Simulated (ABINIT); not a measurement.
Here is an ABINIT 10.8.3 (patched build) calculation.

Contents of run.abi:

```
pp_dirpath "./"
pseudos "Cs.GGA_PBE-JTH.xml, H.GGA_PBE-JTH.xml"

structure "poscar:POSCAR"
natom 2

ecut 25.0
pawecutdg 47.0

kptopt 1
ngkpt 7 7 7
nshiftk 1
shiftk 0.0 0.0 0.0

ixc 11

nband 9
occopt 3
tsmear 0.05 eV

nstep 100
tolvrs 1.0e-9

iomode 3
prtwf 0
prtden 0
prteig 0
prtebands 0
enunit 1
```

The input POSCAR:

```
CsH
1.0
    0.0000000000      3.1880000000      3.1880000000
    3.1880000000      0.0000000000      3.1880000000
    3.1880000000      3.1880000000      0.0000000000
Cs H
1 1
Direct
    0.0000000000      0.0000000000      0.0000000000  Cs
    0.5000000000      0.5000000000      0.5000000000  H
```

Potentials or basis: JTH PAW PBE v2.0.

Launch:

```bash
$ abinit run.abi > log 2>&1
```

Question: What does it give for the pressure?

Answer: 0.1 GPa.

Question: What does it give for the band gap on the k mesh?

Answer: 2.56 eV, direct.

Caveat: spin-orbit coupling is left out, which moves the levels of the heavy elements; an odd mesh through Γ misses points on the zone boundary, where band edges often lie.

Time and hardware: the PBE single point behind this (2 atoms in its input) took 9.7 s on one thread of Intel Xeon 6975P-C (Granite Rapids). The host was shared with other jobs.
